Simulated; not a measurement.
Input, command and steps of a relaxation.

```yaml
crystal:
  lattice:
    - [6.2894773351, 0.0, 0.0]
    - [0.0, 6.2894773351, 0.0]
    - [0.0, 0.0, 4.0304719093]
  atoms:
    - { symbol: Cr, position: [0.0, 0.0, 0.5], spin: 2.87 }
    - { symbol: Cr, position: [0.5, 0.5, 0.0], spin: 2.87 }
    - { symbol: Te, position: [0.1984017198, 0.1984017198, 0.0], spin: -0.19 }
    - { symbol: Te, position: [0.3015982802, 0.6984017198, 0.5], spin: -0.19 }
    - { symbol: Te, position: [0.8015982802, 0.8015982802, 0.0], spin: -0.19 }
    - { symbol: Te, position: [0.6984017198, 0.3015982802, 0.5], spin: -0.19 }
basis:
  ecutwfc: 420
kpoints:
  mp_grid: { grid: [6, 6, 10] }
hamiltonian:
  xc: pbe
scf:
  occupations: { method: gaussian, width: 0.1 }
output:
  forces: true
  stress: true
  eigenvalues: true
  populations: true
magnetization:
  spin_polarized: true
relax:
  adjacent_minimum: "off"
  f_tol: 0.01
  max_steps: 60
  cell: { stress_tol: 0.1 }
```

```bash
dft run input.yaml --threads 1 --pin off --max-ram 2560MiB --backend cpu --events-out ev --progress --plain --runs-dir out
```

These are results of DFT PBE, scalar-relativistic, plane waves, PAW, not measurements.

Of 4 frames 3 are shown, positions in Å and forces in eV/Å; the SCF threshold varies from step to step. Steps run on the plane waves of an earlier cell, with a Pulay correction in the pressure. The basis is chosen afresh for the last frame, the zero of the energies, and at times for earlier ones too; energy and pressure step there, also at an unchanged geometry.

```xyz
6
Lattice="6.2895 0.0000 0.0000 0.0000 6.2895 0.0000 0.0000 0.0000 4.0305" Properties=species:S:1:pos:R:3:forces:R:3 pbc="T T T" step=1 free_energy_over_end_meV_per_atom=0.27 pressure_GPa=0.28
Cr    0.0000    0.0000    2.0152    0.0000    0.0000    0.0000
Cr    3.1447    3.1447    0.0000    0.0000    0.0000    0.0000
Te    1.2478    1.2478    0.0000   -0.0299   -0.0299    0.0000
Te    1.8969    4.3926    2.0152    0.0299   -0.0299    0.0000
Te    5.0416    5.0416    0.0000    0.0299    0.0299    0.0000
Te    4.3926    1.8969    2.0152   -0.0299    0.0299    0.0000
6
Lattice="6.3173 0.0000 0.0000 0.0000 6.3173 0.0000 0.0000 0.0000 4.0324" Properties=species:S:1:pos:R:3:forces:R:3 pbc="T T T" step=2 free_energy_over_end_meV_per_atom=0.11 pressure_GPa=-0.16
Cr    0.0000    0.0000    2.0162    0.0000    0.0000    0.0000
Cr    3.1586    3.1586    0.0000    0.0000    0.0000    0.0000
Te    1.2483    1.2483    0.0000    0.0123    0.0123    0.0000
Te    1.9103    4.4070    2.0162   -0.0123    0.0123    0.0000
Te    5.0689    5.0689    0.0000   -0.0123   -0.0123    0.0000
Te    4.4070    1.9103    2.0162    0.0123   -0.0123    0.0000
6
Lattice="6.3117 0.0000 0.0000 0.0000 6.3117 0.0000 0.0000 0.0000 4.0268" Properties=species:S:1:pos:R:3:forces:R:3 pbc="T T T" step=4 free_energy_over_end_meV_per_atom=0.00 pressure_GPa=-0.02
Cr    0.0000    0.0000    2.0134    0.0000    0.0000    0.0000
Cr    3.1559    3.1559    0.0000    0.0000    0.0000    0.0000
Te    1.2497    1.2497    0.0000   -0.0031   -0.0031    0.0000
Te    1.9062    4.4055    2.0134    0.0031   -0.0031    0.0000
Te    5.0621    5.0621    0.0000    0.0031    0.0031    0.0000
Te    4.4055    1.9062    2.0134   -0.0031    0.0031    0.0000
```

The run took 3.7 min on 1 thread of Intel(R) Xeon(R) Platinum 8559C (Emerald Rapids) (shared host), peak memory 1.1 GiB.

Spin-orbit coupling is left out, which matters for the bands of heavy elements. Moments started parallel, and an antiferromagnetic order may lie lower.